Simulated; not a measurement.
Runs of the program on CuO. The typed cell holds 8 atoms: a = 2.900 Å, b = 5.129 Å, c = 5.643 Å, α = 93.94°, β = 101.64°, γ = 97.69°.

```tsv
task	level	U	cell	cutoff (eV)	points for each segment of the path	hubbard projectors	double counting	gap on the mesh (eV)	pressure (GPa)	relaxed volume (Å³/atom)	largest force (eV/Å)
band structure	r2SCAN+U	Cu d U = 5.3 eV	as given	500	10	ortho-atomic (the default)	fll (the default)	none	4.3	-	2.67
relaxation of cell and atoms	PBE+U	Cu d U = 5.3 eV	relaxed	420	-	ortho-atomic (the default)	fll (the default)	none	0.0	(b)	-
single point	PBE	-	as given	800	-	-	-	none	8.9	-	2.63
relaxation of cell and atoms	RPBE+D3(BJ)	-	relaxed	420	-	-	-	none	0.0	(a)	-
band structure	LDA+U	Cu d U = 4.5 eV	as given	420	10	ortho-atomic (the default)	fll (the default)	none	(c)	-	2.43
```

Alike in all rows: potentials or basis built-in PAW; no spin polarisation; k mesh 9 × 5 × 5; smearing fermi-dirac 0.05 eV.

**Question.** Fill in the values left out.

**Answer.** (a) 8.84; (b) 11.43; (c) -4.3.

Caveats: the run has no spin polarisation; U without spin polarisation on a metal has little footing (some runs); the PAW data sets come from PBE, with cores solved anew for the run's functional, which leaves a small shift of forces and pressure (some runs); forces of over 1 eV/Å show positions far from the minimum, so gaps and moduli don't describe the material at rest (some runs); the plane-wave basis is chosen anew once the cell has moved, so the energies of steps on either side of that aren't comparable (some runs); semilocal functionals often make such compounds metallic where correlation or magnetic order opens a gap, which also shifts bond lengths (some runs); the volume moved by +13 % from the deposited cell, more than functionals usually miss (some runs).

A gap of «none» marks a metal or a gap under the smearing width.

Wall-clock times with 8 atoms in the input: PBE single point, 33 s; LDA+U band structure, 48 s; r2SCAN+U band structure, 94 s; RPBE+D3(BJ) cell relaxation, 5.8 min; PBE+U cell relaxation, 11 min. They ran on 4 threads of Arm Neoverse V1. Launch command: `dft run input.yaml --threads 4 --pin off --max-ram 11264MiB --backend cpu --events-out ev --progress --plain --runs-dir out`. This isn't a like-for-like benchmark. The hosts were shared, and the program was a development build.
